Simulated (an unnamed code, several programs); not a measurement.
AlGaP2 (P-4m2) from a database structure, relaxed with r2SCAN in the unnamed code (plane waves, PAW): space group P-4m2 (No. 115), tetragonal; a = 3.868 Å, c = 5.459 Å in the conventional setting, 20.42 Å³ an atom. Al is surrounded by 4 P at 2.37 Å; Ga is surrounded by 4 P at 2.37 Å; P is surrounded by 2 Al at 2.37 Å and 2 Ga at 2.37 Å. The cell was then scaled with its shape and fractional coordinates held, which makes it stiffer than a relaxed compression. Calculated for a static, non-magnetic cell.

```csv
V (Å³/atom),E (meV/atom)
19.191,22.91
20.416,0.00
21.029,4.80
21.641,18.37
```

(1) Pass a cubic E = c₀ + c₁u + c₂u² + c₃u³, with u = V − 20.569 Å³, through these points.

(2) Where is the minimum, and what bulk modulus follows?

(3) Predict the energy and the pressure at the withheld volume, 19.804 Å³.

Results:

(1) c₀ = 0.29, c₁ = +3.948, c₂ = 13.243, c₃ = -1.1131 (meV and Å³).

(2) dE/du = 0 at u = -0.146, so V₀ = 20.42 Å³. B = V₀ d²E/dV² = 20.42 × (2c₂ + 6c₃u) = 20.42 × 27.464 = 561 meV/Å³, and 1 meV/Å³ is 0.16022 GPa: 90 GPa. A third-order Birch-Murnaghan fit to all five points gives 20.42 Å³ and 89 GPa.

(3) With u = -0.765: E ≈ 5.52 meV and P = −dE/dV ≈ +2.93 GPa. The run gives 5.45 meV and, from its stress, +2.91 GPa.

Time and hardware: 5 of the runs behind this (r2SCAN single point; inputs of 4 atoms) took 4.2 to 5.5 s of wall time each (median 4.5 s), on 2 threads of Intel Xeon Platinum 8488C (Sapphire Rapids). Launch command: `dft run input.yaml --threads 2 --pin off --max-ram 2764MiB --backend cpu --events-out ev --progress --plain --runs-dir out`. The hosts were shared with other jobs. The unnamed code was a development build.
